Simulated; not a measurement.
CaGe$_{2}$: how the free axis answers a strain

CaGe$_{2}$, P-3m1, a = 4.005 Å, c = 4.855 Å. The structure is a Materials Project entry; whether it is the stable form wasn't checked. The program: PBEsol, PAW, 420 eV, Γ-centred 12×12×10 mesh on 3 atoms, Gaussian smearing 0.10 eV; no spin polarisation. Series: uniaxial strain along c, with a, b and atoms relaxed; x is the strain in per cent. y is the change of a in per cent of 4.005 Å.

```tsv
x (%)	y (%)
-3.0	?
-2.0	0.44
-1.0	0.23
0.0	0.00
1.0	-0.19
2.0	-0.39
```

Problem. Fit y = c1 x + c2 x² to the other rows, say what c1 measures, and predict the missing y.

Solution. Least squares on the rows shown. y = −0.2080 x + 0.007059 x². So −c1 = 0.208 is Poisson's ratio for this pair of axes. At x = -3.0 the fit asked for gives 0.69 %. The run gave 0.66 %, so the fit is 0.03 % too high, a small miss on the scale of the series. The form still works here, 25 % of the fitted range beyond its end.

Wall times with 3 atoms in the input, where recorded: PBEsol single point, 7 s; PBEsol cell relaxation (5 runs), 94 s to 2.3 min each. They ran on one thread (processor not recorded). Each time covers all that its run computed. The program was a development build.
